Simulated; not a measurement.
Relaxing rocksalt-structured LuSb

**What was measured.** “Electronic structure of RSb (R = Y, Ce, Gd, Dy, Ho, Tm, Lu) studied by angle-resolved photoemission spectroscopy”, 2017, arxiv:1704.06237 quotes, for a bulk crystal of LuSb: lattice constant a 6.06 Å.

The results are compared with them further down.

The computed numbers are results of PBE, scalar-relativistic (no spin polarisation) in a plane-wave PAW code at 420 eV, Γ-centred 10×10×10 mesh, 0.05 eV Gaussian smearing; PAW files: the program's generated set soft_2.

The cell was built from a prototype; rock salt is the usual structure of such lanthanide and actinide compounds.

The start:

```yaml
crystal:
  lattice:
    - [0.00000, 3.06100, 3.06100]
    - [3.06100, 0.00000, 3.06100]
    - [3.06100, 3.06100, 0.00000]
  atoms:
    - { symbol: Lu, position: [0.50000, 0.50000, 0.50000] }
    - { symbol: Sb, position: [0.00000, 0.00000, 0.00000] }
```

The runs in order:

```tsv
run	level	k-mesh	kind	V (Å³/atom)	P (GPa)	E − E(final) (meV/atom)	gap on the mesh (eV)
1	PBE	10×10×10	fixed cell	28.68	-0.9	1.4	metal
2	PBE	10×10×10	fixed cell	28.50	-0.6	0.5	metal
3	PBE	10×10×10	fixed cell	28.23	0.0	0.0	metal
```

The cell is relaxed to zero pressure at this level.

The final structure (symmetry read at 0.01 Å). Symmetry: Fm-3m, No. 225, cubic system. The conventional cell has a = 6.090 Å, b = 6.090 Å, c = 6.090 Å, α = 90.00°, β = 90.00°, γ = 90.00°. Lu (site symmetry m-3m) has 6 Sb at 3.04 Å as nearest neighbours. Sb (site symmetry m-3m) has 6 Lu at 3.04 Å as nearest neighbours. (Neighbours are counted to 15 % beyond the shortest distance.)

At the final geometry the gap, band path included, is zero (metallic). The equation of state gives B0 = 61 GPa and B0′ = 4.6. Against the elements' standard states, run alike and uncorrected, the formation energy is -0.99 eV/atom. 

**Reading the result.**

Formal charges Lu³⁺, Sb³⁻ balance and leave closed shells on every ion, yet the run finds no gap: the anions' valence bands overlap the cations' empty bands by 1.3 eV on the mesh. A better functional would shrink the overlap, but with one this large it would likely leave a semimetal or metal.

Bader charges against formal ones: Lu +1.58 (+3), Sb −1.58 (−3). The cations give up 53 % of the formal charge; Bader charges stay under formal ones because the anions' density reaches into the cations' basins, the more so the higher the formal charge and the softer the anion.

**Against experiment.** Against the measured lattice constant a of LuSb, 6.06 Å (quoted in “Electronic structure of RSb (R = Y, Ce, Gd, Dy, Ho, Tm, Lu) studied by angle-resolved photoemission spectroscopy”, 2017, arxiv:1704.06237), the calculated 6.090 Å is off by +0.5 %. The calculation is for a static lattice, without zero-point motion or thermal expansion.

Scalar-relativistic only: spin–orbit splittings of the heavy atoms' levels are missing.

Timing: 11 of the runs behind this (PBE single point; inputs of 2 atoms) needed 3.5 to 22 s of wall time each (median 4.1 s), on 2 threads of Arm Neoverse N1. Launch command: `dft run input.yaml --threads 2 --pin off --max-ram 2662MiB --backend cpu --events-out ev --progress --plain --runs-dir out`. The hosts were shared, and the program was a development build.
